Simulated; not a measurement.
# CaZn: a tetragonal deformation path

One table from this session's results is given with a row withheld; the runs are named, their logs left out.

Program: an electronic-structure code. Level of theory: DFT PBEsol, scalar-relativistic, plane waves, PAW. These are calculated values, not measurements.

**Starting point**

The structure is cubic, space group Fm-3m (No. 225). The conventional cell has a = 6.177 Å, b = 6.177 Å, c = 6.177 Å, α = 90.00°, β = 90.00°, γ = 90.00°. Ca (site symmetry m-3m) is surrounded by 6 Zn at 3.09 Å. Zn (site symmetry m-3m) has 6 Ca at 3.09 Å as nearest neighbours.

As a file:

```cif
data_structure
_symmetry_space_group_name_H-M 'Fm-3m'
_symmetry_Int_Tables_number 225
_cell_length_a 6.1774
_cell_length_b 6.1774
_cell_length_c 6.1774
_cell_angle_alpha 90.000
_cell_angle_beta 90.000
_cell_angle_gamma 90.000
_cell_volume 235.73
loop_
_atom_site_label
_atom_site_type_symbol
_atom_site_symmetry_multiplicity
_atom_site_Wyckoff_symbol
_atom_site_fract_x
_atom_site_fract_y
_atom_site_fract_z
_atom_site_occupancy
Ca1 Ca 4 a 0.00000 0.00000 0.00000 1
Zn1 Zn 4 b 0.50000 0.00000 0.00000 1
```

The structure comes from the Materials Project (structure only).

Set-up of the first run:

The input, input.yaml:

```yaml
crystal:
  lattice:
    - [0.0, 3.088715, 3.088715]
    - [3.088715, 0.0, 3.088715]
    - [3.088715, 3.088715, 0.0]
  atoms:
    - { symbol: Ca, position: [0.0, 0.0, 0.0] }
    - { symbol: Zn, position: [0.5, 0.5, 0.5] }
basis:
  ecutwfc: 420
kpoints:
  mp_grid: { grid: [6, 6, 6] }
hamiltonian:
  xc: pbesol
scf:
  occupations: { method: gaussian, width: 0.1 }
output:
  forces: true
  stress: true
  eigenvalues: true
```

Steps of the session up to this table: Quick check of gap, pressure and forces; Zero of the scan; ρ = 0.707; Point ρ = 1.414; At ρ = 0.850; ρ = 1.200; ρ = 0.780; Point ρ = 1.300; Point ρ = 0.920; Point ρ = 1.100; Point ρ = 0.650; Point ρ = 1.500.

One of the session's tables, all rows but one given; the rest of the session is left out.

It belongs to the step «The scan collected». 

```
    ρ  ΔE (meV/atom)  pressure (GPa)
0.650         1050.8             7.8
0.707          642.0             4.4
0.780          310.3             1.5
0.850              ?               ?
0.920           31.7            -1.3
1.000            0.0            -1.7
1.100           36.0            -1.2
1.200          122.5             0.1
1.300          238.9             1.9
1.414          396.4             4.3
1.500          528.2             6.2
```

Q: Estimate the row for ρ = 0.850 from the others.

Worked estimate for «ΔE (meV/atom)». A straight line through the neighbours (0.780, 310.3) and (0.920, 31.7) gives 310.3 + (31.7 − 310.3) × (0.850 − 0.780) / (0.920 − 0.780) = 171.0; a parabola fitted to 4 rows on both sides gives 125.1.

The run gave: ΔE (meV/atom): 127.0; pressure (GPa): -0.2. In «ΔE (meV/atom)» the line misses by +44.0 and the parabola by -1.9.

Timing: 12 of the runs behind this (PBEsol single point; inputs of 2 atoms) took 1.1 to 13 s of wall time each (median 11 s), on one thread (processor not recorded). The program was a development build.
